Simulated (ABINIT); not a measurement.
# Ag2O (P-3m1) in ABINIT: reference runs

Aim: a first look at Ag2O with PBE, on the cell as given and on a disturbed one.

Everything below comes from runs of ABINIT 10.8.3 (patched build). Logs are shortened: lines on timing, memory, paths and dates and some standing lists are left out, and cuts for length are marked. The log counts tension as positive stress, the text compression.

## (1) Starting point

It takes space group P-3m1 (No. 164, trigonal). Conventional cell: a = 3.215 Å, b = 3.215 Å, c = 4.989 Å, α = 90.00°, β = 90.00°, γ = 120.00°. Ag (site symmetry 3m) is surrounded by 3 O at 2.35 Å. O (site symmetry -3m) is surrounded by 6 Ag at 2.35 Å.

The cell comes from a database or a generator and needn't be the stable form of this composition.

## (2) Single point, PBE

Contents of run.abi:

```
# Pseudopotentials
pp_dirpath "./"
pseudos "Ag.GGA_PBE-JTH.xml, O.GGA_PBE-JTH.xml"

# Structure
structure "poscar:POSCAR"
natom 3

# Plane-wave basis
ecut 23.0
pawecutdg 45.0

# k points
kptopt 1
ngkpt 10 10 6
nshiftk 1
shiftk 0.0 0.0 0.0

# Exchange and correlation
ixc 11

# Bands and occupations
nband 18
occopt 3
tsmear 0.05 eV

# SCF cycle
nstep 100
tolvrs 1.0e-9

# Output
iomode 3
prtwf 0
prteig 0
prtebands 0
prtden 1
prtvha 1
prtvclmb 1
prtpot 1
```

Contents of POSCAR:

```
Ag2O
1.0
    3.2154680117      0.0000000000      0.0000000000
   -1.6077340058      2.7846769832      0.0000000000
    0.0000000000      0.0000000000      4.9885470000
Ag O
2 1
Direct
    0.3333333333      0.6666666667      0.7126210000  Ag
    0.6666666667      0.3333333333      0.2873790000  Ag
    0.0000000000      0.0000000000      0.0000000000  O
```

Potentials or basis: JTH PAW PBE v2.0.

The run is started by

```bash
$ abinit run.abi > log 2>&1
```

run.abo:

```text
.Version 10.8.3 of ABINIT
 Symmetries : space group P-3 m 1 (#164); Bravais hP (primitive hexag.)
================================================================================
 Values of the parameters that define the memory need of the present run
     intxc =       0    ionmov =       0      iscf =      17    lmnmax =      18
     lnmax =       6     mgfft =      45  mpssoang =       3    mqgrid =    3001
     natom =       3  nloc_mem =       2    nspden =       1   nspinor =       1
    nsppol =       1      nsym =      12    n1xccc =       1    ntypat =       2
    occopt =       3   xclevel =       2
       mpw =        1616          nfft =       40500          nkpt =          72
 PAW method is used; the additional fine FFT grid is defined by:
   mgfftf=        60    nfftf =     96000
================================================================================
================================================================================

--------------------------------------------------------------------------------
------------- Echo of variables that govern the present computation ------------
--------------------------------------------------------------------------------
 -outvars: echo values of preprocessed input variables --------
            acell      1.0000000000E+00  1.0000000000E+00  1.0000000000E+00 Bohr
              amu      1.07868200E+02  1.59994000E+01
             ecut      2.30000000E+01 Hartree
                       outvar_i_n : Printing only first  50 k-points.
              ixc          11
                       outvar_i_n : Printing only first  50 k-points.
         kptrlatt       10    0    0      0   10    0      0    0    6
          kptrlen      5.65619256E+01
            natom           3
            nband          18
            ngfft          30      30      45
          ngfftdg          40      40      60
             nkpt          72
            nstep         100
             nsym          12
           ntypat           2
                       prtocc : prtvol=0, do not print more k-points.
           occopt           3
        pawecutdg      4.50000000E+01 Hartree
         pawxcdev           0
        prtebands           0
           prteig           0
           prtpot           1
         prtvclmb           1
           prtvha           1
            prtwf           0
            rprim      6.0763539087E+00  0.0000000000E+00  0.0000000000E+00
                      -3.0381769543E+00  5.2622768474E+00  0.0000000000E+00
                       0.0000000000E+00  0.0000000000E+00  9.4269875962E+00
          spgroup         164
           tolvrs      1.00000000E-09
           tsmear      1.83746611E-03 Hartree
            typat      1  1  2
           useylm           1
                       outvars : Printing only first  50 k-points.
           xangst      3.3332921816E-11  1.8564513221E+00  3.5549433517E+00
                       1.6077340059E+00  9.2822566107E-01  1.4336036483E+00
                       0.0000000000E+00  0.0000000000E+00  0.0000000000E+00
            xcart      6.2990093209E-11  3.5081845649E+00  6.7178693278E+00
                       3.0381769544E+00  1.7540922825E+00  2.7091182684E+00
                       0.0000000000E+00  0.0000000000E+00  0.0000000000E+00
             xred      3.3333333333E-01  6.6666666667E-01  7.1262100000E-01
                       6.6666666667E-01  3.3333333333E-01  2.8737900000E-01
                       0.0000000000E+00  0.0000000000E+00  0.0000000000E+00
            znucl       47.00000    8.00000

================================================================================

 chkinp: Checking input parameters for consistency.

================================================================================
== DATASET  1 ==================================================================

--- !DatasetInfo
iteration_state: {dtset: 1, }
dimensions: {natom: 3, nkpt: 72, mband: 18, nsppol: 1, nspinor: 1, nspden: 1, mpw: 1616, }
cutoff_energies: {ecut:  23.0, pawecutdg:  45.0, }
electrons: {nelect:   2.80000000E+01, charge:   0.00000000E+00, occopt:   3.00000000E+00, tsmear:   1.83746611E-03, }
meta: {optdriver: 0, ionmov: 0, optcell: 0, iscf: 17, paral_kgb: 0, }
...

 Exchange-correlation functional for the present dataset will be:
  GGA: Perdew-Burke-Ernzerhof functional - ixc=11
  J.P.Perdew, K.Burke, M.Ernzerhof, PRL 77, 3865 (1996)

 Real(R)+Recip(G) space primitive vectors, cartesian coordinates (Bohr,Bohr^-1):
 R(1)=  6.0763539  0.0000000  0.0000000  G(1)=  0.1645724  0.0950159  0.0000000
 R(2)= -3.0381770  5.2622768  0.0000000  G(2)=  0.0000000  0.1900318  0.0000000
 R(3)=  0.0000000  0.0000000  9.4269876  G(3)=  0.0000000  0.0000000  0.1060784
 Unit cell volume ucvol=  3.0143223E+02 bohr^3
[... 69 lines left out ...]
lattice_angles: [ 90.000,  90.000, 120.000, ] # degrees, (23, 13, 12)
lattice_volume:   3.0143223E+02
convergence: {deltae:  1.995E-10, res2:  6.340E-10, residm:  8.363E-05, diffor: null, }
etotal    :  -9.25101852E+01
entropy   :   0.00000000E+00
fermie    :   8.73744492E-02
cartesian_stress_tensor: # hartree/bohr^3
- [  3.76000483E-05,  -4.73590716E-13,   0.00000000E+00, ]
- [ -4.73590716E-13,   3.76000481E-05,   0.00000000E+00, ]
- [  0.00000000E+00,   0.00000000E+00,   4.14302649E-05, ]
pressure_GPa:  -1.1438E+00
xred      :
- [  3.3333E-01,   6.6667E-01,   7.1262E-01, Ag]
- [  6.6667E-01,   3.3333E-01,   2.8738E-01, Ag]
- [  0.0000E+00,   0.0000E+00,   0.0000E+00,  O]
cartesian_forces: # hartree/bohr
- [ -1.47711674E-29,  -2.98484812E-29,  -4.47934887E-04, ]
- [  1.84639593E-29,   4.05086530E-29,   4.47934887E-04, ]
- [ -3.69279185E-30,  -1.06601718E-29,  -0.00000000E+00, ]
force_length_stats: {min:   1.12816655E-29, max:   4.47934887E-04, mean:   2.98623258E-04, }
...

 Integrated electronic density in atomic spheres:
 ------------------------------------------------
 Atom  Sphere_radius  Integrated_density
    1        2.51516          9.69815323
    2        2.51516          9.69815323
    3        1.41465          4.40565042

================================================================================

 ----iterations are completed or convergence reached----

 Mean square residual over all n,k,spin=   66.907E-09; max=  83.633E-06
 reduced coordinates (array xred) for    3 atoms
       0.333333333333      0.666666666667      0.712621000000
       0.666666666667      0.333333333333      0.287379000000
       0.000000000000      0.000000000000      0.000000000000
 rms dE/dt=  1.9906E-03; max dE/dt=  4.2227E-03; dE/dt below (all hartree)
    1       0.000000000000      0.000000000000      0.004222676627
    2      -0.000000000000     -0.000000000000     -0.004222676627
    3       0.000000000000      0.000000000000      0.000000000000

 cartesian coordinates (angstrom) at end:
    1      0.00000000003333     1.85645132213333     3.55494335168700
    2      1.60773400586667     0.92822566106667     1.43360364831300
    3      0.00000000000000     0.00000000000000     0.00000000000000

 cartesian forces (hartree/bohr) at end:
    1     -0.00000000000000    -0.00000000000000    -0.00044793488739
    2      0.00000000000000     0.00000000000000     0.00044793488739
    3     -0.00000000000000    -0.00000000000000    -0.00000000000000
 frms,max,avg= 2.1115853E-04 4.4793489E-04   0.000E+00  0.000E+00  0.000E+00 h/b

 cartesian forces (eV/Angstrom) at end:
    1     -0.00000000000000    -0.00000000000000    -0.02303373801997
    2      0.00000000000000     0.00000000000000     0.02303373801997
    3     -0.00000000000000    -0.00000000000000    -0.00000000000000
 frms,max,avg= 1.0858208E-02 2.3033738E-02   0.000E+00  0.000E+00  0.000E+00 e/A
 length scales=  1.000000000000  1.000000000000  1.000000000000 bohr
              =  0.529177210544  0.529177210544  0.529177210544 angstroms
 Fermi (or HOMO) energy (hartree) =   0.08737   Average Vxc (hartree)=  -0.43041
 Eigenvalues (hartree) for nkpt=  72  k points:
 kpt#   1, nband= 18, wtk=  0.00167, kpt=  0.0000  0.0000  0.0000 (reduced coord)
  -0.54721   -0.11270   -0.06165   -0.06165   -0.05856   -0.04641   -0.04641   -0.02731
  -0.01879   -0.01879   -0.01873   -0.01873    0.01277    0.09559    0.09559    0.28853
   0.34245    0.62524
      occupation numbers for kpt#   1
   2.00000    2.00000    2.00000    2.00000    2.00000    2.00000    2.00000    2.00000
   2.00000    2.00000    2.00000    2.00000    2.00000    0.02258    0.02258    0.00000
   0.00000    0.00000
 prteigrs : prtvol=0 or 1, do not print more k-points.

--- !EnergyTerms
iteration_state     : {dtset: 1, }
comment             : Components of total free energy in Hartree
kinetic             :  2.76900945756226E+01
hartree             :  1.67177414229804E+01
xc                  : -2.73313589944423E+01
Ewald energy        : -8.31568062883243E+01
psp_core            :  7.93926171544346E+00
local_psp           : -4.62840723439527E+01
PAW spherical_terms :  1.19156023132224E+01
internal            : -9.25095375994504E+01
'-kT*entropy'       : -6.48976689081055E-04
total_energy        : -9.25101865761394E+01
total_energy_eV     : -2.51733041861110E+03
...

--- !EnergyTermsDC
iteration_state     : {dtset: 1, }
comment             : '"Double-counting" decomposition of free energy'
band_energy         : -1.72156975368066E+00
Ewald energy        : -8.31568062883243E+01
psp_core            :  7.93926171544346E+00
xc_dc               : -3.26323880098198E+01
PAW spherical_terms :  1.70619660927977E+01
internal            : -9.25095362435837E+01
'-kT*entropy'       : -6.48976689081055E-04
total_energy_dc     : -9.25101852202727E+01
total_energy_dc_eV  : -2.51733038171608E+03
...

--- !EnergyTermsWithPAWCore
iteration_state     : {dtset: 1, }
comment             : 'Components of total free energy, including PAW core contributions'
Total energy        : -1.07074489975447E+04
Total energy DC     : -1.07074489961889E+04
Total energy (eV)   : -2.91364530381332E+05
Total energy DC (eV): -2.91364530344437E+05
...

 Cartesian components of stress tensor (hartree/bohr^3)
  sigma(1 1)=  3.76000483E-05  sigma(3 2)=  0.00000000E+00
  sigma(2 2)=  3.76000481E-05  sigma(3 1)=  0.00000000E+00
  sigma(3 3)=  4.14302649E-05  sigma(2 1)= -4.73590716E-13

-Cartesian components of stress tensor (GPa)         [Pressure= -1.1438E+00 GPa]
- sigma(1 1)=  1.10623161E+00  sigma(3 2)=  0.00000000E+00
- sigma(2 2)=  1.10623161E+00  sigma(3 1)=  0.00000000E+00
- sigma(3 3)=  1.21892048E+00  sigma(2 1)= -1.39335199E-08

== END DATASET(S) ==============================================================
================================================================================

 -outvars: echo values of variables after computation  --------
            acell      1.0000000000E+00  1.0000000000E+00  1.0000000000E+00 Bohr
           etotal     -9.2510185220E+01
            fcart     -1.4771167401E-29 -2.9848481162E-29 -4.4793488739E-04
                       1.8463959251E-29  4.0508653006E-29  4.4793488739E-04
                      -3.6927918502E-30 -1.0660171844E-29 -0.0000000000E+00
            rprim      6.0763539087E+00  0.0000000000E+00  0.0000000000E+00
                      -3.0381769543E+00  5.2622768474E+00  0.0000000000E+00
                       0.0000000000E+00  0.0000000000E+00  9.4269875962E+00
           strten      3.7600048344E-05  3.7600048125E-05  4.1430264853E-05
                       0.0000000000E+00  0.0000000000E+00 -4.7359071623E-13
           xangst      3.3332921816E-11  1.8564513221E+00  3.5549433517E+00
                       1.6077340059E+00  9.2822566107E-01  1.4336036483E+00
                       0.0000000000E+00  0.0000000000E+00  0.0000000000E+00
             xred      3.3333333333E-01  6.6666666667E-01  7.1262100000E-01
                       6.6666666667E-01  3.3333333333E-01  2.8737900000E-01
                       0.0000000000E+00  0.0000000000E+00  0.0000000000E+00
 Calculation completed.
```

Run time: 61 s. Hardware: 1 thread of Arm Neoverse V2, shared host; peak memory 0.19 GiB.

Results:

- Free energy: -2517.3304 eV
- Pressure: -1.1 GPa
- Largest force: 0.023 eV/Å
- Band gap on the k mesh: none (metal or under the smearing width)
- Valence electrons inside the program's atomic spheres: Ag 9.70; O 4.41

Forces on the atoms (eV/Å):
```
Ag   0.000  0.000 -0.023
Ag   0.000  0.000  0.023
O    0.000  0.000  0.000
```

Levels at points of the mesh, in eV from the Fermi level:
```tsv
k point	band 10	band 11	band 12	band 13	band 14	band 15	band 16	band 17	band 18
(0.00, 0.00, 0.00)	-2.89	-2.89	-2.89	-2.03	0.22	0.22	5.47	6.94	14.64
(0.50, 0.00, 0.00)	-2.21	-2.12	-1.72	-0.97	-0.72	2.63	3.63	7.61	10.11
(0.00, 0.00, 0.50)	-2.65	-2.35	-2.35	-0.34	-0.28	-0.28	1.97	12.48	12.76
(0.50, 0.00, 0.50)	-2.40	-2.36	-2.18	-1.33	0.18	2.36	4.74	6.73	8.46
```

## (3) Single point, PBE (atoms moved at random, drawn with an rms of 0.05 Å)

run.abi: that of step 2 with these lines changed.

```diff
@@ -5,4 +5,18 @@
 # Structure
-structure "poscar:POSCAR"
+acell 3*1.0 Angstrom
+rprim
+     3.2154680117     0.0000000000     0.0000000000
+    -1.6077340058     2.7846769832     0.0000000000
+     0.0000000000     0.0000000000     4.9885470000
+ntypat 2
+znucl 47 8
 natom 3
+typat 1 1 2
+xred
+     0.3305480000     0.6465670000     0.7030910000
+     0.6730760000     0.3371180000     0.2892520000
+    -0.0048010000    -0.0078780000     0.0102400000
+chkprim 0
+chksymtnons 0
+tolsym 1.0e-6
 
@@ -35,2 +49,3 @@
 prtebands 0
+enunit 1
 prtden 1
```

Potentials or basis: JTH PAW PBE v2.0.

The run is started by

```bash
$ abinit run.abi > log 2>&1
```

It took 4.4 min on 1 thread of Arm Neoverse V2, shared host; peak memory 0.39 GiB.

Results (log left out):

| Property | Result |
| --- | --- |
| Free energy | -2517.3042 eV |
| Pressure | -1.3 GPa |
| Largest force | 0.535 eV/Å |
| Band gap on the k mesh | none (metal or under the smearing width) |
| Valence electrons inside the program's atomic spheres | Ag 9.69, 9.72; O 4.42 |

Forces on the atoms (eV/Å):
```
Ag  -0.033  0.169  0.506
Ag   0.006 -0.196 -0.226
O    0.027  0.027 -0.280
```

Stress tensor (GPa, compression positive):
```
-1.07 -0.08 -0.12
-0.08 -1.60  0.31
-0.12  0.31 -1.26
```

Levels at points of the mesh, in eV from the Fermi level:
```csv
k point,band 12,band 13,band 14,band 15,band 16,band 17
"(0.00, 0.00, 0.00)",-2.76,-2.07,0.19,0.26,5.58,6.97
"(0.50, 0.00, 0.00)",-1.71,-0.97,-0.70,2.55,3.62,7.56
"(0.00, 0.50, 0.00)",-1.76,-0.93,-0.77,2.57,3.60,7.66
"(0.50, 0.50, 0.00)",-1.71,-0.98,-0.71,2.54,3.62,7.56
"(0.00, 0.00, 0.50)",-2.28,-0.37,-0.29,-0.27,2.06,12.25
"(0.50, 0.00, 0.50)",-2.22,-1.32,0.20,2.32,4.62,6.84
"(0.00, 0.50, 0.50)",-2.21,-1.35,0.17,2.34,4.72,6.80
"(0.50, 0.50, 0.50)",-2.22,-1.31,0.20,2.31,4.62,6.84
```
